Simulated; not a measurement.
GaP: elastic constants from stress and strain

```xyz
2
Lattice="0.0000 2.7252 2.7252 2.7252 0.0000 2.7252 2.7252 2.7252 0.0000" Properties=species:S:1:pos:R:3 pbc="T T T"
Ga    0.0000    0.0000    0.0000
P     4.0879    4.0879    4.0879
```

Atom numbers follow the list: Ga1, P2.

The cell comes from COD entry 9008846, which wasn't checked; take it as a given geometry.

Computed with DFT, LDA, all-electron LAPW, scalar-relativistic.

Numerical set-up: a Γ-centred 10×10×10 k mesh, Fermi–Dirac smearing of 0.05 eV, basis error target 0.5 meV/atom, no spin polarisation.

The unstrained cell is at -2.73 GPa. Large strains and very small stresses are left out. Each strain is applied once, with fractional coordinates held (clamped ions), and σ below is the change of stress, positive in tension. One finite strain gives stress–strain coefficients at this pressure with an error of the order of the strain times third-order constants, a few per cent for each per cent of strain.

(1) Estimate the stiffness probed by this change, and the stress that it gives: equal xy, yz and zx engineering shear strains of -1 %.

(2) With equal xy, yz and zx engineering shear strains of +1 %, the run gives σxy = 0.85 GPa and γxy = 2εxy = 0.0100. Which stiffness follows?

(3) The two estimates of C44 (clamped ions) differ. Why, and which value is best?

Results:

(1) σxy = -0.89 GPa and γxy = 2εxy = -0.0100, so C44 (clamped ions) = σxy/γxy = 89 GPa.

(2) C44 (clamped ions) = σxy/γxy = 85 GPa.

(3) Finite strains add third-order terms, which change sign with the strain; interpolating the two linearly to zero strain gives 87 GPa, the better value.

Timing: 3 timed runs behind this (inputs of 2 atoms) needed 22 to 36 s of wall time each, on one thread of Arm Neoverse V2 or Intel Xeon Platinum 8375C (Ice Lake). Launch command: `dft run input.yaml --threads 1 --pin off --max-ram 3072MiB --backend cpu --events-out ev --progress --plain --runs-dir out`. The hosts were shared with other jobs. The program was a development build.
